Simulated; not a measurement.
# FeCu: convergence with k mesh

Input of the first run (k mesh 3 × 3 × 2); the others differ in this setting and in those tied to it:

Contents of input.yaml:

```yaml
crystal:
  lattice:
    - [1.438272, -1.987934, 0.0]
    - [1.438272, 1.987934, 0.0]
    - [0.0, 0.0, 4.138135]
  atoms:
    - { symbol: Cu, position: [0.5, 0.5, 0.5], spin: 0.6 }
    - { symbol: Fe, position: [0.0, 0.0, 0.0], spin: 3.0 }
hamiltonian:
  xc: pbe
  pseudopotentials: { kind: nc }
magnetization:
  spin_polarized: true
kpoints:
  mp_grid: { grid: [3, 3, 2] }
scf:
  occupations: { method: gaussian, width: 0.1 }
output:
  forces: true
  stress: true
  eigenvalues: true
```

Potentials or basis: NC.

Run with:

```sh
$ dft run input.yaml --threads 2 --pin off --max-ram 5632MiB --backend cpu --events-out ev --progress --plain --runs-dir out
```

The cell comes from a database or a generator and needn't be the stable form of this composition.

Hardware: 2 threads of Arm Neoverse V2, with other jobs on the host.

The values tried are 3 × 3 × 2, 4 × 4 × 3, 5 × 5 × 3, 6 × 6 × 4, 8 × 8 × 5, 10 × 10 × 6, 13 × 13 × 7, 15 × 15 × 9, 18 × 18 × 11, loosest first. From which on does the energy stay within 1 meV/atom of the tightest run that finished?

From 13 × 13 × 7 on.

| k mesh | energy less the tightest run, at zero smearing (meV/atom) | pressure (GPa) | absolute moment (μB) | SCF cycles | CPU time (s) | peak memory (GiB) |
| --- | --- | --- | --- | --- | --- | --- |
| 3 × 3 × 2 | -85.88 | 3.40 | 3.21 | 16 | 3.9 | 0.28 |
| 4 × 4 × 3 | 51.96 | -2.11 | 2.41 | 19 | 6.4 | 0.3 |
| 5 × 5 × 3 | -6.34 | 3.35 | 3.02 | 23 | 9.8 | 0.31 |
| 6 × 6 × 4 | -12.84 | 0.95 | 2.84 | 16 | 14 | 0.38 |
| 8 × 8 × 5 | -1.37 | 1.25 | 2.84 | 18 | 26 | 0.44 |
| 10 × 10 × 6 | -3.14 | 1.51 | 2.87 | 17 | 53 | 0.6 |
| 13 × 13 × 7 | 0.20 | 0.73 | 2.79 | 20 | 100 | 0.77 |
| 15 × 15 × 9 | 0.08 | 1.02 | 2.82 | 16 | 120 | 1.1 |
| 18 × 18 × 11 | 0.00 | 0.85 | 2.81 | 17 | 220 | 1.6 |

Against the tightest run, the absolute moment stays within 0.02 μB from 13 × 13 × 7 on. Not settled before the last step: the pressure (to 0.1 GPa). Meshes of other sizes hit other points, so gaps and Fermi surfaces needn't settle smoothly. The tightest run that finished is the yardstick and may itself not be fully converged.
